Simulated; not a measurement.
## How much do the gradients of Na₂CaMgP₂O₈ depend on the method?

Cell: an entry of the Crystallography Open Database (COD), its atoms then relaxed with PBE in this cell.

```cif
data_Na2CaMgP2O8
_symmetry_space_group_name_H-M 'P-3m1'
_symmetry_Int_Tables_number 164
_cell_length_a 5.3090
_cell_length_b 5.3090
_cell_length_c 7.2370
_cell_angle_alpha 90.000
_cell_angle_beta 90.000
_cell_angle_gamma 120.000
loop_
_atom_site_label
_atom_site_type_symbol
_atom_site_symmetry_multiplicity
_atom_site_Wyckoff_symbol
_atom_site_fract_x
_atom_site_fract_y
_atom_site_fract_z
Na Na 2 d 0.3333 0.6667 0.6961
Ca Ca 1 b 0.0000 0.0000 0.5000
Mg Mg 1 a 0.0000 0.0000 0.0000
P P 2 d 0.3333 0.6667 0.1942
O7 O 2 d 0.3333 0.6667 0.9852
O9 O 6 i 0.1738 0.8262 0.2703
```

One atom of each set is listed.

First run. Level of theory: DFT, PBE, plane waves and PAW, scalar-relativistic, 420 eV cutoff, Γ-centred 5×5×3 k-points, Fermi–Dirac smearing 0.02 eV.

| site | V_zz (10²¹ V/m²) | η |
| --- | --- | --- |
| Na | -0.62 | 0.00 |
| Ca | -5.10 | 0.00 |
| Mg | -1.20 | 0.00 |
| P | -2.32 | 0.00 |
| O7 | 7.76 | 0.00 |
| O9 | 7.63 | 0.38 |

Second run. The same atoms and settings, except that the functional is r2SCAN and the cutoff is 500 eV.

Question: Given the first result, estimate the second.

Answer: 

```
site   V_zz     η  change of V_zz
  Na  -0.67  0.00           -0.05
  Ca  -5.21  0.00           -0.11
  Mg  -1.15  0.00           +0.05
   P  -2.42  0.00           -0.10
  O7   7.84  0.00           +0.08
  O9   7.70  0.38           +0.07
```

The largest change of V_zz is on Ca, from -5.10 to -5.21. In per cent, |V_zz| changes by +8 on Na, +2 on Ca, -4 on Mg, +4 on P, +1 on O (all sites that start above 0.5).

The database positions were far from equilibrium, so the relaxed structure may not be the compound's real one.
For the second run: At this cell the r2SCAN pressure is -4 GPa (principal stresses up to 9 GPa in size), so with r2SCAN the cell would shrink if it were relaxed. The entry's cell may itself be off. The largest force is 0.6 eV/Å, so the atoms aren't at the calculated equilibrium and relaxing them would move these values.

Run times: of two timed runs behind this (inputs of 14 atoms), the shorter took 31 s of wall time and the longer 60 s, on one thread of Arm Neoverse V1. Launch command: `dft run input.yaml --threads 1 --pin off --max-ram 2560MiB --backend cpu --events-out ev --progress --plain --runs-dir out`. The hosts were shared, and the program was a development build.
